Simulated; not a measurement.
SrHg:

```
CELL_PARAMETERS angstrom
3.95500 0.00000 0.00000
0.00000 3.95500 0.00000
0.00000 0.00000 3.95500
ATOMIC_POSITIONS crystal
Hg 0.00000 0.00000 0.00000
Sr 0.50000 0.50000 0.50000
```

Base run:

- Program: an electronic-structure code
- Functional: PBE
- Potentials or basis: built-in PAW
- Cutoff: 420 eV (not typed: the program's choice for these potentials)
- k mesh: 7 × 7 × 7
- Occupations: gaussian, width 0.1 eV
- Spin: no spin polarisation

Its results: band gap on the k mesh none (metal or under the smearing width); pressure 1.7 GPa.

**Question.** The run is repeated on the same cell with these changes: functional from PBE to PBEsol; occupations from gaussian, width 0.1 eV to gaussian, width 0.02 eV. What comes out?

**Answer.** Band gap on the k mesh none (metal or under the smearing width); pressure -0.6 GPa.

Caveats: the PAW data sets come from PBE, with cores solved anew for the run's functional, which leaves a small shift of forces and pressure (some runs).

Wall time of the runs with 2 atoms in the input: PBE single point, 0.82 s; PBEsol single point, 0.95 s. They ran on 2 threads of Intel Xeon Platinum 8259CL (Skylake/Cascade Lake). The times give a sense of scale, and aren't a controlled comparison. The hosts were shared with other jobs. The program was a development build.
